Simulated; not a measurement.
# MoPt: the effect of functional

MoPt:

```
CELL_PARAMETERS angstrom
2.84016 0.00000 0.00000
-1.42008 2.45965 0.00000
0.00000 0.00000 4.55707
ATOMIC_POSITIONS crystal
Pt 0.33333 0.66667 0.50000
Mo 0.66667 0.33333 0.00000
```

The cell comes from a database or a generator and needn't be the stable form of this composition.

The cell isn't the ideal one: volume scaled by 1.02.

Alike in all runs:

| Property | Result |
| --- | --- |
| Program | unnamed code |
| Task | single point |
| Potentials or basis | built-in PAW |
| k mesh | 11 × 11 × 6 |
| Occupations | fermi-dirac, width 0.05 eV |
| Spin | no spin polarisation |

```csv
functional,cutoff,pressure (GPa)
LDA,420 eV (not typed: the program's choice for these potentials),-20.1
PBEsol,420 eV (not typed: the program's choice for these potentials),?
r2SCAN,500 eV (not typed: the program's choice for these potentials),-11.3
```

Q: What does the run with functional PBEsol give?

A: Pressure -15.4 GPa.

Caveats: the PAW data sets come from PBE, with cores solved anew for the run's functional, which leaves a small shift of forces and pressure.

Wall times with 2 atoms in the input: LDA single point, 2.4 s; PBEsol single point, 2.5 s; r2SCAN single point, 6 s. They ran on 2 threads of Intel Xeon at 2.7 GHz. The times give a sense of scale, and aren't a controlled comparison. The hosts were shared, so the times are rough. The program was a development build.
